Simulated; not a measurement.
The system is TaSe2.

```
Ta Se
1.0
     3.50985    0.00000    0.00000
    -1.75492    3.03962    0.00000
     0.00000    0.00000    6.59960
Ta Se
1 2
Direct
  0.00000 0.00000 0.00000
  0.33333 0.66667 0.24661
  0.66667 0.33333 0.75339
```

The cell is a database's computed one.

- Program: an electronic-structure code
- Task: relaxation of cell and atoms
- Functional: LDA
- Potentials or basis: built-in PAW
- Cutoff: 420 eV (not typed: the program's choice for these potentials)
- k mesh: 9 × 9 × 4
- Occupations: fermi-dirac, width 0.05 eV
- Spin: no spin polarisation

At the start: volume 23.47 Å³/atom.

Task: Where does the relaxation end?

Result: It ends after 7 steps and the volume is 20.42 Å³/atom (-13.0 %); space group P-3m1 (No. 164, to 0.05 Å).

Step by step:
```tsv
step	energy change (eV)	largest force (eV/Å)	volume (Å³)
1	0.0000	0.2018	70.41
2	-0.0903	0.3218	62.20
3	-0.1265	0.0158	62.35
4	-0.1299	0.0548	60.65
5	-0.1308	0.0002	61.35
6	-0.1309	0.0010	61.27
7	-0.1294	0.0007	61.27
```

Final structure:
```
Ta Se
1.0
     3.39632    0.00000    0.00000
    -1.69816    2.94130    0.00000
     0.00000    0.00000    6.13335
Ta Se
1 2
Direct
  0.00000 0.00000 0.00000
  0.33333 0.66667 0.27033
  0.66667 0.33333 0.72967
```

Caveat: the plane-wave basis is chosen anew once the cell has moved, so the energies of steps on either side of that aren't comparable; the PAW data sets come from PBE, with cores solved anew for the run's functional, which leaves a small shift of forces and pressure.

Cost: the LDA cell relaxation behind this (3 atoms in its input) took 13 s of wall time on 2 threads of Intel Xeon Platinum 8259CL (Skylake/Cascade Lake), with a peak memory of 0.46 GiB. Command: `dft run input.yaml --threads 2 --pin off --max-ram 5632MiB --backend cpu --events-out ev --progress --plain --runs-dir out`. The host was shared with other jobs. The program was a development build.
